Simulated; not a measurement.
Crystal: BaAs2Ru2.

```
CELL_PARAMETERS angstrom
-2.08560 2.08560 6.21246
2.08560 -2.08560 6.21246
2.08560 2.08560 -6.21246
ATOMIC_POSITIONS crystal
Ba 0.00000 0.00000 0.00000
Ru 0.25000 0.75000 0.50000
Ru 0.75000 0.25000 0.50000
As 0.34863 0.34863 0.00000
As 0.65137 0.65137 0.00000
```

The cell is a database's computed one.

| Item | Value |
| --- | --- |
| Program | unnamed code |
| Task | relaxation of cell and atoms |
| Functional | revPBE |
| Dispersion | D3(BJ) |
| Potentials or basis | built-in PAW |
| Cutoff | 420 eV (not typed: the program's choice for these potentials) |
| k mesh | 9 × 9 × 9 |
| Occupations | fermi-dirac, width 0.05 eV |
| Spin | no spin polarisation |

At the start: volume 21.62 Å³/atom.

Question: Where does the relaxation end?

Answer: It ends after 6 steps and the volume is 20.43 Å³/atom (-5.5 %); space group I4/mmm (No. 139, to 0.05 Å).

Step by step:
| step | energy change (eV) | largest force (eV/Å) | volume (Å³) |
| --- | --- | --- | --- |
| 1 | 0.0000 | 0.4332 | 108.09 |
| 2 | -0.0572 | 0.3668 | 99.54 |
| 3 | -0.0902 | 0.0480 | 102.71 |
| 4 | -0.0916 | 0.0154 | 102.36 |
| 5 | -0.0920 | 0.0024 | 102.14 |
| 6 | -0.0908 | 0.0023 | 102.14 |

Final structure:
```yaml
crystal:
  lattice:
    - [-2.07057, 2.07057, 5.95612]
    - [2.07057, -2.07057, 5.95612]
    - [2.07057, 2.07057, -5.95612]
  atoms:
    - { symbol: Ba, position: [0.00000, 0.00000, 0.00000] }
    - { symbol: Ru, position: [0.25000, 0.75000, 0.50000] }
    - { symbol: Ru, position: [0.75000, 0.25000, 0.50000] }
    - { symbol: As, position: [0.35485, 0.35485, 0.00000] }
    - { symbol: As, position: [0.64515, 0.64515, 0.00000] }
```

Caveat: the plane-wave basis is chosen anew once the cell has moved, so the energies of steps on either side of that aren't comparable; the PAW data sets come from PBE, with cores solved anew for the run's functional, which leaves a small shift of forces and pressure.

The revPBE+D3(BJ) cell relaxation behind this (5 atoms in its input) took 16 s (wall time) on 2 threads of AMD EPYC 9R45 (Zen 5), with a peak memory of 0.62 GiB. The command was `dft run input.yaml --threads 2 --pin off --max-ram 5632MiB --backend cpu --events-out ev --progress --plain --runs-dir out`. The host was shared, and the program was a development build.
